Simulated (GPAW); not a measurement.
The system is In2SbAs.

```xyz
4
Lattice="2.2698 1.3105 7.4014 -2.2698 1.3105 7.4014 0.0000 -2.6210 7.4014" Properties=species:S:1:pos:R:3 pbc="T T T"
Sb    0.0000    0.0000   13.8707
In    0.0000    0.0000   10.9940
In    0.0000    0.0000    0.1090
As    0.0000    0.0000    2.7814
```

The cell comes from a database or a generator and needn't be the stable form of this composition.

Base run:

```yaml
Program: GPAW 26.7.0
Functional: LDA
Potentials_or_basis: the program's PAW data sets (release 1.2.1) made for this functional
Cutoff: 450 eV
Basis: pw
k_mesh: 6 × 6 × 6
Occupations: fermi-dirac, width 0.05 eV
Spin: no spin polarisation
```

Its results: pressure -5.0 GPa; largest force 0.039 eV/Å.

Question: The run is repeated on the same cell with these changes: cutoff from 450 eV to 600 eV; k mesh from 6 × 6 × 6 to 5 × 5 × 5. What comes out?

Answer: Pressure -3.7 GPa; largest force 0.025 eV/Å.

Caveats: the cutoff is short for stress and forces, so pressures can be off by a GPa or more (some runs).

Not every run made on this cell is shown here.

Wall time of the runs with 4 atoms in the input: LDA single point, 87 s on one thread of AMD EPYC 7R43 (Zen 3); LDA band structure, 20 min on one thread of Arm Neoverse N1. The times give a sense of scale, and aren't a controlled comparison. The hosts were shared, so the times are rough.
